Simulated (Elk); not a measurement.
## W: equation of state with LDA

The system is W.

```xyz
1
Lattice="0.0000 2.0300 2.0300 2.0300 0.0000 2.0300 2.0300 2.0300 0.0000" Properties=species:S:1:pos:R:3 pbc="T T T"
W     0.0000    0.0000    0.0000
```

This isn't the form of W at room conditions, which is bcc.

```
Program             : Elk 11.2.3 (patched build)
Task                : equation of state
Functional          : LDA
Potentials or basis : APW+lo converged
rgkmax              : 10
k mesh              : 11 × 11 × 11
Occupations         : fermi-dirac, width 0.05 eV
Spin                : no spin polarisation
Muffin-tin radii    : W 2.54 bohr
gmaxvr              : 20
lmaxapw             : 10
lmaxo               : 8
nrmtscf             : 1.5
nxlo                : 2
lorbcnd             : yes
nempty              : 8
epspot              : 1e-06
epsengy             : 1e-05
maxscl              : 120
tforce              : yes
```

| Quantity | Value |
| --- | --- |
| Equilibrium volume | 15.72 Å³/atom (rough: see the caveat) |
| Bulk modulus | 322 GPa (rough) |

Energy against volume, from the lowest point:
| volume (Å³/atom) | energy (meV/atom) |
| --- | --- |
| 15.727 | 0.00 |
| 16.062 | 7.19 |
| 16.396 | 27.05 |
| 16.731 | 58.37 |
| 17.065 | 100.05 |
| 17.400 | 150.78 |
| 17.735 | 209.69 |

All runs of the series together: 3.7 min on 2 threads of Arm Neoverse N1, with other jobs on the host.

Caveat: the minimum lies near or beyond the end of the volumes run. Spin-orbit coupling is left out, which matters for the levels of W.
